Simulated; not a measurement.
**TiS2: the effect of functional**

The system is TiS2.

```xyz
3
Lattice="3.3423 0.0000 0.0000 -1.6712 2.8946 0.0000 0.0000 0.0000 5.5787" Properties=species:S:1:pos:R:3 pbc="T T T"
Ti    0.0000    0.0000    0.0000
S     1.6712    0.9649    4.1841
S     0.0000    1.9297    1.3947
```

The cell isn't the ideal one: volume scaled by 0.94.

Alike in all runs:

- Program: an electronic-structure code
- Task: single point
- Potentials or basis: built-in PAW
- k mesh: 9 × 9 × 5
- Occupations: fermi-dirac, width 0.05 eV
- Spin: no spin polarisation

| functional | cutoff | pressure (GPa) | largest force (eV/Å) |
| --- | --- | --- | --- |
| LDA | 420 eV (not typed: the program's choice for these potentials) | -0.3 | 0.28 |
| PBEsol | 420 eV (not typed: the program's choice for these potentials) | 2.7 | 0.46 |
| r2SCAN | 500 eV (not typed: the program's choice for these potentials) | ? | ? |

Task: What does the run with functional r2SCAN give?

Result: Pressure 7.0 GPa; largest force 0.43 eV/Å.

Caveats: the PAW data sets come from PBE, with cores solved anew for the run's functional, which leaves a small shift of forces and pressure.

Wall times with 3 atoms in the input: PBEsol single point, 0.5 s; LDA single point, 0.61 s; r2SCAN single point, 1.4 s. They ran on 2 threads of AMD EPYC 9R45 (Zen 5). The times give a sense of scale, and aren't a controlled comparison. The hosts were shared, and the program was a development build.
